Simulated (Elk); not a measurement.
# TiFe: a sweep of one setting

```
Ti Fe
1.0
     2.93868    0.00000    0.00000
     0.00000    2.93868    0.00000
     0.00000    0.00000    2.93868
Ti Fe
1 1
Direct
  0.00000 0.00000 0.00000
  0.50000 0.50000 0.50000
```

Atom numbers follow the list: Ti1, Fe2.

Conventional cell: a = 2.939 Å, b = 2.939 Å, c = 2.939 Å, α = 90.00°, β = 90.00°, γ = 90.00°. Ti (atom 1) is surrounded by 8 Fe at 2.54 Å. Fe (atom 2) is surrounded by 8 Ti at 2.54 Å.

Structure from Materials Project entry mp-305 (possibly hypothetical), not relaxed further.

Spin polarisation is left out, and whether a magnetic state lies lower isn't shown here.

Sphere radii of the base run: Ti 2.21, Fe 2.21 bohr.

Theory: Elk 11.2.3 with local patches, DFT, PBE, all-electron APW+lo, Dirac cores, scalar-relativistic bands.

Sampling and basis: a Γ-centred 10×10×10 k mesh, Fermi–Dirac smearing of 0.0272 eV, R·Kmax = 8 on the mean sphere radius, lmax = 10, no spin polarisation; no run of a second program bears this one out, and levels, gaps and moments can depend on Elk's basis and start. One setting is then changed at a time.

The energy still moves near the base value, so the base itself isn't converged in absolute energy; differences converge sooner.

```
    rgkmax  free energy less the base's (meV/atom)  Ti1 1s below the Fermi level (eV)  charge in the sphere of Ti1 (e)  loops  basis size at Γ
8.0 (base)                                     0.0                            4862.10                           20.064     18              188
       4.5                                       ?                            4862.26                           19.931     19               68
       5.5                                       ?                            4862.31                           19.995     20               74
       7.5                                    41.3                            4862.11                           20.061     20              134
       8.5                                   -20.2                            4862.10                           20.065     18              212
```

(1) What belongs in the row "5.5", column "free energy less the base's (meV/atom)"?

(2) Give the missing entry: row "4.5", column "free energy less the base's (meV/atom)".

Results:

(1) 1422.

(2) 3875.

Cost: 5 timed runs behind this (inputs of 2 atoms) took 16 to 41 s of wall time each (median 36 s), on one thread of Arm Neoverse N1 (where recorded). Launch command of the longest: `OMP_NUM_THREADS=1 elk`. Some hosts were shared with other jobs, which can slow a run.
